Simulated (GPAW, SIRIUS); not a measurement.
This is a calculation of NbRh for SIRIUS 7.12.0. 

The input sirius.json:

```json
{
  "control": {
    "processing_unit": "cpu",
    "std_evp_solver_name": "lapack",
    "gen_evp_solver_name": "lapack",
    "verbosity": 2,
    "print_forces": true,
    "ortho_rf": true,
    "use_second_variation": true,
    "rmt_max": 3.0,
    "num_bands_to_print": 24,
    "save_wf": true
  },
  "parameters": {
    "electronic_structure_method": "full_potential_lapwlo",
    "xc_functionals": ["XC_GGA_X_PBE_SOL", "XC_GGA_C_PBE_SOL"],
    "core_relativity": "dirac",
    "valence_relativity": "iora",
    "num_fv_states": 47,
    "smearing": "fermi_dirac",
    "smearing_width": 0.0018374661,
    "pw_cutoff": 20,
    "gk_cutoff": 3.52,
    "lmax_apw": 10,
    "lmax_rho": 8,
    "lmax_pot": 8,
    "num_mag_dims": 0,
    "auto_rmt": 0,
    "ngridk": [6, 9, 6],
    "shiftk": [0, 0, 0],
    "num_dft_iter": 80,
    "energy_tol": 1e-07,
    "density_tol": 1e-05,
    "use_symmetry": true
  },
  "settings": {"tol_ne": 1e-10},
  "iterative_solver": {"type": "exact"},
  "mixer": {"type": "anderson", "beta": 0.5, "max_history": 8},
  "unit_cell": {
    "lattice_vectors": [[8.5226648221, 0.0, 0.0], [0.0, 5.3157995886, 0.0], [0.0, 0.0, 9.0858032072]],
    "atom_types": ["Nb", "Rh"],
    "atom_files": {"Nb": "Nb.json", "Rh": "Rh.json"},
    "atoms": {"Nb": [[0.75, 0.0, 0.818], [0.25, 0.0, 0.182]], "Rh": [[0.75, 0.5, 0.328], [0.25, 0.5, 0.672]]}
  }
}
```

Potentials or basis: all-electron FP-LAPW, apw+lo standard.

The run is started by

```bash
$ OMP_NUM_THREADS=1 sirius.scf --input=sirius_start.json --output=start.json
$ OMP_NUM_THREADS=1 sirius.scf --input=sirius.json --output=output.json --task=1
```

Task: Translate it to GPAW 26.7.0 (ASE script). Potentials or basis there: PAW data sets generated for this functional, cutoff 600 eV.

Result: As run (cutoffs and basis follow the program's own potentials, and thresholds, step limits or extra output files can differ):

Contents of run.py:

```python
from ase import Atoms
from ase.dft.bandgap import bandgap
from ase.io import write
from ase.units import Bohr, GPa
from gpaw import GPAW, PW, setup_paths
from gpaw.elf import elf_from_dft_calculation

setup_paths.insert(0, '.')

atoms = Atoms(['Rh', 'Rh', 'Nb', 'Nb'],
              cell=[[4.51, 0.0, 0.0],
                    [0.0, 2.813, 0.0],
                    [0.0, 0.0, 4.808]],
              scaled_positions=[[0.75, 0.5, 0.328],
                                [0.25, 0.5, 0.672],
                                [0.75, 0.0, 0.818],
                                [0.25, 0.0, 0.182]],
              pbc=True)

calc = GPAW(mode=PW(600),
            xc='PBEsol',
            kpts={'size': (6, 9, 6), 'gamma': True},
            occupations={'name': 'fermi-dirac', 'width': 0.05},
            nbands=49,
            convergence={'density': 1e-05, 'energy': 1e-05},
            maxiter=150,
            txt='gpaw.txt')
atoms.calc = calc
energy = atoms.get_potential_energy()
forces = atoms.get_forces()
stress = atoms.get_stress()
calc.write('gs.gpw')
write('result.traj', atoms)
print(f'Energy: {energy:.6f} eV')
print('Forces (eV/A):')
print(forces.round(4))
print('Stress (GPa):', (stress / GPa).round(3))
print('Fermi level:', round(calc.get_fermi_level(), 4), 'eV')
print(f'Gap: {bandgap(calc)[0]:.4f} eV, direct: {bandgap(calc, direct=True)[0]:.4f} eV')

# fields on the real-space grid
write('density.cube', atoms, data=calc.get_pseudo_density() * Bohr**3)
write('potential.cube', atoms, data=calc.get_electrostatic_potential())
write('elf.cube', atoms, data=elf_from_dft_calculation(calc).data)
```

Potentials or basis: PAW data sets generated in the run's folder for this functional, pw.

Run with:

```bash
$ gpaw-setup -f PBEsol Nb Rh
$ OMP_NUM_THREADS=1 python run.py
```

Both were run:

|  | SIRIUS | GPAW |
| --- | --- | --- |
| Largest force | 0.656 eV/Å | 0.684 eV/Å |

Wall times with 4 atoms in the input: PBEsol single point in GPAW, 13 min on one thread of Intel Xeon at 2.5 GHz (Skylake/Cascade Lake). The hosts were shared with other jobs, which can slow a run.
